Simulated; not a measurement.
# CdHgTe2: tests of the settings

One table from this session's results is given with a row withheld; the runs are named, their logs left out.

Computed with an electronic-structure code (DFT PBE, scalar-relativistic, plane waves, PAW for the base; runs at other levels say so in their headings and inputs, unless a step's input says otherwise).

2 further runs of the same task are left out: 1 that didn't finish, 1 set aside as unsound or not needed.

## The structure to begin with

Symmetry: R3m, No. 160, trigonal system. Conventional cell: a = 4.647 Å, b = 4.647 Å, c = 22.750 Å, α = 90.00°, β = 90.00°, γ = 120.00°. Around Cd (site symmetry 3m) lie 4 Te at 2.84 Å. Hg (site symmetry 3m) is surrounded by 4 Te at 2.85 Å. Te (site symmetry 3m) is surrounded by 1 Cd at 2.84 Å and 3 Hg at 2.85 Å. Te (site symmetry 3m) has 3 Cd at 2.84 Å and 1 Hg at 2.85 Å as nearest neighbours.

As a file:

```
CELL_PARAMETERS angstrom
2.32363 1.34155 7.58335
-2.32363 1.34155 7.58335
0.00000 -2.68310 7.58335
ATOMIC_POSITIONS crystal
Cd 0.99983 0.99983 0.99983
Hg 0.50001 0.50001 0.50001
Te 0.12482 0.12482 0.12482
Te 0.62535 0.62535 0.62535
```

Source of the structure: the Materials Project (structure only). It is taken as it stands there.

## The base run, which the others are set against

The input, input.yaml:

```yaml
crystal:
  lattice:
    - [2.3236307016, 1.341548811, 7.5833531998]
    - [-2.3236307016, 1.341548811, 7.5833531998]
    - [0.0, -2.6830976221, 7.5833531998]
  atoms:
    - { symbol: Cd, position: [0.99982653, 0.99982653, 0.99982653] }
    - { symbol: Hg, position: [0.50000908, 0.50000908, 0.50000908] }
    - { symbol: Te, position: [0.12481884, 0.12481884, 0.12481884] }
    - { symbol: Te, position: [0.62534555, 0.62534555, 0.62534555] }
basis:
  ecutwfc: 420
kpoints:
  mp_grid: { grid: [12, 12, 12] }
hamiltonian:
  xc: pbe
scf:
  occupations: { method: gaussian, width: 0.1 }
output:
  forces: true
  stress: true
  eigenvalues: true
  populations: true
  write_density: true
  write_potential: true
  elf: true
  volumetric_format: npy
```

It was run beforehand and gave: -9007.2659 eV/atom at zero smearing, pressure 1.09 GPa, largest force 0.023 eV/Å, no gap on the mesh, in 7 SCF cycles and 2.7 min.

Set-up of the first run:

The input, input.yaml:

```yaml
crystal:
  lattice:
    - [2.3236307016, 1.341548811, 7.5833531998]
    - [-2.3236307016, 1.341548811, 7.5833531998]
    - [0.0, -2.6830976221, 7.5833531998]
  atoms:
    - { symbol: Cd, position: [0.99982653, 0.99982653, 0.99982653] }
    - { symbol: Hg, position: [0.50000908, 0.50000908, 0.50000908] }
    - { symbol: Te, position: [0.12481884, 0.12481884, 0.12481884] }
    - { symbol: Te, position: [0.62534555, 0.62534555, 0.62534555] }
basis:
  ecutwfc: 420
kpoints:
  mp_grid: { grid: [12, 12, 12] }
hamiltonian:
  xc: lda
scf:
  occupations: { method: gaussian, width: 0.1 }
output:
  forces: true
  stress: true
  eigenvalues: true
```

Run with:

```console
$ dft run input.yaml --threads 1 --pin off --max-ram 2560MiB --backend cpu --events-out ev --progress --plain --runs-dir out
```

Steps of the session up to this table: Functional set to LDA; Functional: PBEsol; Functional set to r2SCAN.

One of the session's tables, all rows but one given; the rest of the session is left out.

| functional | largest force (eV/Å) |
| --- | --- |
| PBE | 0.023 |
| LDA | 0.007 |
| PBEsol | ? |
| r2SCAN | 0.015 |

**Question.** Estimate the row for PBEsol.

As computed: largest force (eV/Å): 0.012. In the column «largest force (eV/Å)» it lies between LDA (0.007) and r2SCAN (0.015).

Wall time of the runs with 4 atoms in the input, where recorded: LDA single point, 87 s; PBEsol single point, 1.8 min; r2SCAN single point, 3.1 min; PBE single point (3 runs), 89 s to 12 min each; PBE single point with spin-orbit coupling, 12 min. They ran on one thread of Intel Xeon Platinum 8259CL (Skylake/Cascade Lake) or Intel Xeon Platinum 8488C (Sapphire Rapids). The times give a sense of scale, and aren't a controlled comparison. The hosts were shared, so the times are rough. The program was a development build.
